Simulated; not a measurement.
**Li₈HfO₆ — coordination and 17O quadrupole coupling**

Cell: a Materials Project structure (computed, not necessarily an observed phase), taken as it stands.

```cif
data_Li8HfO6
_symmetry_space_group_name_H-M 'P6_3cm'
_symmetry_Int_Tables_number 185
_cell_length_a 5.7235
_cell_length_b 5.7235
_cell_length_c 10.9114
_cell_angle_alpha 90.000
_cell_angle_beta 90.000
_cell_angle_gamma 120.000
loop_
_atom_site_label
_atom_site_type_symbol
_atom_site_symmetry_multiplicity
_atom_site_Wyckoff_symbol
_atom_site_fract_x
_atom_site_fract_y
_atom_site_fract_z
Li1 Li 6 c 0.6779 0.6779 0.2685
Li2 Li 6 c 0.5907 0.5907 0.6273
Li5 Li 4 b 0.6667 0.3333 0.9073
Hf Hf 2 a 0.0000 0.0000 0.4956
O19 O 6 c 0.6706 0.6706 0.4485
O21 O 4 b 0.6667 0.3333 0.7129
O22 O 2 a 0.0000 0.0000 0.6766
```

One atom of each set is listed.

Method: Kohn–Sham DFT, r2SCAN, plane waves and PAW, scalar-relativistic, 500 eV cutoff, Γ-centred 5×5×2 k-points, Fermi–Dirac smearing 0.02 eV.

Q(17O) = -25.58 mb.

Question: Order the O environments from the weakest to the strongest quadrupole coupling.
A. O21: 7 Li at 1.97–2.12 Å
B. O22: 1 Hf at 1.98 Å, 6 Li at 2.10–2.40 Å
C. O19: 1 Hf at 1.95 Å, 4 Li at 1.96–2.00 Å

Answer: A (0.033 MHz, η = 0.00), B (0.103 MHz, η = 0.00), C (0.900 MHz, η = 0.38).

An axis of threefold or higher order runs through O21 and O22, so V_zz lies along it and η is zero. Like point charges on the first shell alone (each adding as 1/d³) would give another order (O22 < O21 < O19): the kind of neighbour, the covalent part of each bond and the atoms beyond the first shell count as well.

Without spin–orbit coupling the gradients at and beside Hf can be off by some per cent, at some sites by more.

Cost: the run behind this (30 atoms in its input) needed 60 s on one thread of Intel Xeon 6975P-C (Granite Rapids). Command: `dft run input.yaml --threads 1 --pin off --max-ram 2560MiB --backend cpu --events-out ev --progress --plain --runs-dir out`. The host was shared, so the time is rough. The program was a development build.
